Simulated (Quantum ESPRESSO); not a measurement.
## DyN in Quantum ESPRESSO: convergence with SCF threshold

Crystal: DyN.

```
Dy N
1.0
     0.00000    2.45250    2.45250
     2.45250    0.00000    2.45250
     2.45250    2.45250    0.00000
Dy N
1 1
Direct
  0.00000 0.00000 0.00000
  0.50000 0.50000 0.50000
```

```yaml
Program: Quantum ESPRESSO 7.5
Task: single point
Functional: PBE
Potentials_or_basis: SSSP 1.3 efficiency PBE
Cutoff: 816 eV
Density_cutoff: 6531 eV
k_mesh: 9 × 9 × 9
Occupations: fermi-dirac, width 0.136 eV
Spin: collinear spin, ferromagnetic start
Starting_moments: "[5.0, 0.0] μB"
```

These are the settings of the first run; the series varies SCF threshold, with any setting tied to it.

Hardware: 1 thread of Arm Neoverse V1, on a shared host.

Q: The values tried are 0.001 Ry, 0.0001 Ry, 1e-05 Ry, 1e-06 Ry, 1e-07 Ry, 1e-08 Ry, 1e-10 Ry, 1e-12 Ry, loosest first. From which on does the pressure stay within 0.1 GPa of the tightest run that finished?

A: From 1e-10 Ry on.

```
SCF threshold  energy less the tightest run, at zero smearing (meV/atom)  pressure (GPa)  SCF cycles  CPU time (s)  peak memory (GiB)
     0.001 Ry                                                     -12.15            8.62           8            61               0.42
    0.0001 Ry                                                     -12.15            8.62           8            60               0.42
     1e-05 Ry                                                       0.00           -2.67          18           120               0.42
     1e-06 Ry                                                       0.00           -2.67          18           120               0.42
     1e-07 Ry                                                       0.00           -2.67          18           120               0.42
     1e-08 Ry                                                       0.00           -2.47          19           130               0.42
     1e-10 Ry                                                       0.00           -2.36          24           170               0.42
     1e-12 Ry                                                       0.00           -2.37          28           190               0.42
```

Against the tightest run, the energy stays within 1 meV/atom from 1e-05 Ry on. The tightest run that finished is the yardstick and may itself not be fully converged.

Caveat, for the tightest run too: the magnetic or orbital state may not be the lowest. The state reached can hang on the start; a lower one may exist.
